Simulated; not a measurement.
**Stress against strain in Bi**

```
CELL_PARAMETERS angstrom
2.27300 1.31232 3.95400
-2.27300 1.31232 3.95400
0.00000 -2.62463 3.95400
ATOMIC_POSITIONS crystal
Bi 0.23389 0.23389 0.23389
Bi 0.76611 0.76611 0.76611
```

Atoms are numbered in the order listed.

Structure: COD 9009658, as refined from experiment and not relaxed.

No spin–orbit coupling, which matters for the heavy atoms here.

Method: DFT, PBE, all-electron LAPW, scalar-relativistic.

Settings: a Γ-centred 11×11×11 k mesh, Fermi–Dirac smearing of 0.03 eV, basis error target 0.25 meV/atom, no spin polarisation.

The strain is applied along the Cartesian axes of the cell as listed (γ is the engineering shear, twice εxy = εyz = εzx). Fractional coordinates are held (clamped ions).

σ is the change of stress from the unstrained cell, whose pressure is 1.79 GPa (positive in compression); in σ tension is positive, so slopes are stress–strain coefficients at that pressure. In a metal the k mesh adds noise.

Only quantities that a quadratic follows smoothly over the whole series are listed; rougher ones are left out.

```csv
γ,σxy (GPa),σyz (GPa)
-0.0300,-0.21,-1.43
-0.0200,-0.14,-0.95
0.0000,0.00,0.00
0.0100,0.07,0.46
0.0200,0.14,0.91
0.0300,0.20,1.36
```

Fit the series and read off the stiffness at zero strain.

Least-squares fits y = p0 + p1 x + p2 x² to the rows give σxy (GPa): p1 = 6.89, p2 = -6.7; σyz (GPa): p1 = 46.5, p2 = -38.

One run, at γ = -0.0100, is withheld. Predict its row.

The fits give -0.07, -0.47; the run gave -0.07, -0.47.

Cost: 7 timed runs behind this (inputs of 2 atoms) took 51 s to 5.1 min of wall time each (median 2.8 min), on one thread of Intel Xeon 6975P-C (Granite Rapids) or Intel Xeon Platinum 8488C (Sapphire Rapids), where recorded. Launch command of the longest: `dft run input.yaml --threads 1 --pin off --max-ram 3072MiB --backend cpu --events-out ev --progress --plain --runs-dir out`. Some hosts were shared, so the times are rough. The program was a development build.
